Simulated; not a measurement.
A plane-wave DFT run (scalar-relativistic PAW potentials unless the input names others): input and command.

```yaml
crystal:
  lattice:
    - [2.90088138, 0.0, 0.0]
    - [0.0, 4.13279849, 0.0]
    - [0.0, 0.0, 16.30176276]
  atoms:
    - { symbol: In, position: [0.0, 0.5, 0.3220510615] }
    - { symbol: As, position: [0.5, 0.7697097069, 0.3220510615] }
    - { symbol: Ga, position: [0.5, 0.0, 0.4110255307] }
    - { symbol: As, position: [0.0, 0.2302902931, 0.4110255307] }
    - { symbol: In, position: [0.0, 0.5, 0.5] }
    - { symbol: As, position: [0.5, 0.7697097069, 0.5] }
    - { symbol: Ga, position: [0.5, 0.0, 0.5889744693] }
    - { symbol: As, position: [0.0, 0.2302902931, 0.5889744693] }
    - { symbol: In, position: [0.0, 0.5, 0.6779489385] }
    - { symbol: As, position: [0.5, 0.7697097069, 0.6779489385] }
basis:
  ecutwfc: 420
kpoints:
  mp_grid: { grid: [8, 6, 1] }
hamiltonian:
  xc: pbesol
scf:
  occupations: { method: gaussian, width: 0.1 }
  max_iter: 100
output:
  forces: true
  eigenvalues: true
  stress: true
efield:
  axis: 3
  dipole_correction: true
  ramp_width: 0.04
```

```bash
dft run input.yaml --threads 1 --pin off --max-ram 2560MiB --backend cpu --events-out ev --progress --plain --runs-dir out
```

Abridged log:
```
Basis set: ecut = 420 eV, 3799 PW (Γ), exchange–correlation on 40×60×240 points (8 copies of the dense FFT grid, shifted against one another)
Bands: 84, of which v1, the nominal top of the filled ones, is band 70 counted from 1 (69 counted from 0)
Symmetry: 2 space group operations
k-points: 20 of 48 (time reversal used)
SCF iter   1: F=—  HF=-48005.688104 eV  |F-HF|=—  |Δ(HF+E_count)|=         —  Δρ=1.74e-2  dr2=2.88e0  ethr=1.77e-3  p=0.000 e·Å  D=3.60e-13 V/Å  ΔV_dip= 0.00 eV  dr2_dipole=7.20e-8  V_vac-E_F(+/−)=3.31/3.31 eV  ⟨swp⟩=10.2  Hψ=10055  notcnv=0  defer=43
efield: sawtooth ramp at fractional position 0.9800 (placed from the atoms, in the widest stretch of the axis that holds none; the zero of the levels goes with the place), width 0.0400; the density the first Hamiltonian is built on has a dipole p = 0.000 e·Å; the dipole correction subtracts the counter field D = 3.60e-13 V/Å, which shifts the + side's vacuum level by  0.00 eV against the − side's; the planar-averaged density in the ramp window peaks in size at 2.5e-4 e/Å³
SCF iter   2: F=—  HF=-48005.546944 eV  |F-HF|=—  |Δ(HF+E_count)|=   1.41e-1  Δρ=1.30e-2  dr2=1.63e0  ethr=1.77e-3  p= 0.000 e·Å  D=-1.43e-5 V/Å  ΔV_dip=0.00 eV  dr2_dipole=6.53e-8  V_vac-E_F(+/−)=3.60/3.60 eV  ⟨swp⟩=5.5  Hψ=3920  notcnv=0  defer=149
SCF iter   3: F=—  HF=-48005.285111 eV  |F-HF|=—  |Δ(HF+E_count)|=   2.62e-1  Δρ=3.10e-3  dr2=4.25e-2  ethr=1.17e-3  p= 0.000 e·Å  D=-6.45e-6 V/Å  ΔV_dip=0.00 eV  dr2_dipole=1.72e-8  V_vac-E_F(+/−)=3.53/3.53 eV  ⟨swp⟩=4.4  Hψ=2889  notcnv=0  defer=153
SCF iter   4: F=—  HF=-48005.273958 eV  |F-HF|=—  |Δ(HF+E_count)|=   1.12e-2  Δρ=1.24e-3  dr2=3.99e-3  ethr=3.03e-5  p= 0.000 e·Å  D=-5.25e-6 V/Å  ΔV_dip=0.00 eV  dr2_dipole=1.36e-9  V_vac-E_F(+/−)=3.47/3.47 eV  ⟨swp⟩=3.5  Hψ=3784  notcnv=0  defer=151
SCF iter   5: F=—  HF=-48005.273185 eV  |F-HF|=—  |Δ(HF+E_count)|=   7.73e-4  Δρ=3.72e-4  dr2=3.60e-4  ethr=2.85e-6  p= 0.000 e·Å  D=-1.43e-6 V/Å  ΔV_dip=0.00 eV  dr2_dipole=2.33e-10  V_vac-E_F(+/−)=3.46/3.46 eV  ⟨swp⟩=2.6  Hψ=2913  notcnv=0  defer=151
SCF iter   6: F=—  HF=-48005.273160 eV  |F-HF|=—  |Δ(HF+E_count)|=   2.49e-5  Δρ=1.75e-4  dr2=7.70e-5  ethr=2.57e-7  p= 0.000 e·Å  D=-1.92e-7 V/Å  ΔV_dip=0.00 eV  dr2_dipole=7.21e-11  V_vac-E_F(+/−)=3.45/3.45 eV  ⟨swp⟩=2.7  Hψ=3227  notcnv=0  defer=151
SCF iter   7: F=—  HF=-48005.273168 eV  |F-HF|=—  |Δ(HF+E_count)|=   7.57e-6  Δρ=7.26e-5  dr2=1.31e-5  ethr=5.50e-8  p=0.000 e·Å  D=2.47e-7 V/Å  ΔV_dip= 0.00 eV  dr2_dipole=6.98e-12  V_vac-E_F(+/−)=3.44/3.44 eV  ⟨swp⟩=2.6  Hψ=2987  notcnv=0  defer=151
SCF iter   8: F=—  HF=-48005.273170 eV  |F-HF|=—  |Δ(HF+E_count)|=   1.74e-6  Δρ=1.85e-5  dr2=9.66e-7  ethr=9.39e-9  p=0.000 e·Å  D=1.73e-7 V/Å  ΔV_dip= 0.00 eV  dr2_dipole=2.72e-12  V_vac-E_F(+/−)=3.44/3.44 eV  ⟨swp⟩=2.9  Hψ=3049  notcnv=0  defer=151
SCF iter   9: F=-48005.273170 eV  HF=-48005.273170 eV  |F-HF|=4.95e-8  |Δ(HF+E_count)|=   9.05e-8  Δρ=6.51e-6  dr2=6.86e-8  ethr=7.14e-11  p=0.000 e·Å  D=8.74e-8 V/Å  ΔV_dip= 0.00 eV  dr2_dipole=1.46e-12  V_vac-E_F(+/−)=3.44/3.44 eV  ⟨swp⟩=18.1  Hψ=15412  notcnv=0
WARN: efield: at this solve's end the planar-averaged density reaches 5.39e-5 e/Å³ inside the ramp window [0.9187, 0.0813] (bound 1e-5 e/Å³); the window's nearer edge stands 3.92 Å from this solve's nearest atom along the axis. Its work functions, free energy, forces, stress, dipole, levels and responses can be off, and this figure does not tell by how much. A short vacuum, a low `basis.ecutwfc` or `basis.ecutrho_ratio` and negative occupations (`scf.occupations.method`) can put density there. See the manual's quickstart, § The vacuum guard
SCF 1 converged in 9 iterations: F = -48005.273170 eV  dr2 = 6.86e-8
SCF converged after 9 iterations
Free energy (F): -48005.273170 eV
Harris-Foulkes:  -48005.273170 eV  (|F-HF|=4.95e-8)
Internal energy: -48005.263668 eV  (E = F + TS)
E sigma→0 (E₀):  -48005.268419 eV
Entropy (-TS):   -0.009502 eV (-0.950 meV/atom)
Fermi energy:    12.668401 eV
Dipole field:    D = 0.000002 V/Å  (p = 0.000002 e·Å, saw-weighted, corrected)
Work function:   Φ+ = 3.4414 eV   Φ− = 3.4417 eV
Levels:          The Fermi level and band energies are counted from a zero that moves with the ramp; work functions are not
Vacuum region:   at the solve's end the planar-averaged density reaches 5.39e-5 e/Å³ inside the ramp window [0.9187, 0.0813] (bound 1e-5 e/Å³)
--- Forces (eV/Å), atoms counted from 1 ---
  atom   1  In     0.00000000   -15.70527771   -24.68797071
  atom   2  As     0.00000000    19.39375100   -23.89173476
  atom   3  Ga     0.00000000    -0.65743815    -0.87584442
  atom   4  As     0.00000000    -6.40891607    -2.24834551
  atom   5  In     0.00000000     0.07689110     0.00000009
  atom   6  As     0.00000000     6.67895029     0.00000020
  atom   7  Ga     0.00000000    -0.65743834     0.87584460
  atom   8  As     0.00000000    -6.40891643     2.24834547
  atom   9  In     0.00000000   -15.70527768    24.68797065
  atom  10  As     0.00000000    19.39375116    23.89173433
--- Stress (GPa, compression-positive) ---
      300.422756       0.000000       0.000000
        0.000000     277.426729       0.000000
        0.000000       0.000000     238.492676
  P = ⅓ Tr σ = 272.1141 GPa (2721.141 kbar)
```

The run was meant for a cell not far from equilibrium. What should be changed?

The fault is a lattice far too small (lattice vectors times 0.700). Setting it back cures it. The run converged all the same, with an energy at zero smearing 12.2 eV/atom above the reference's, pressure 272.11 GPa (averaged over a cell that holds vacuum), largest force 30.772 eV/Å, no gap on the mesh, so convergence alone doesn't show that an input is right. A reference run of the cell with lattice vectors 4.1441 0.0000 0.0000; 0.0000 5.9040 0.0000; 0.0000 0.0000 23.2882 Å and the atoms in their places converged with pressure -0.23 GPa (averaged over a cell that holds vacuum), largest force 1.284 eV/Å, no gap on the mesh.

It took 13 s on 1 thread of AMD EPYC 9R45 96-Core Processor (Zen 5), on a shared host, peak memory 0.6 GiB.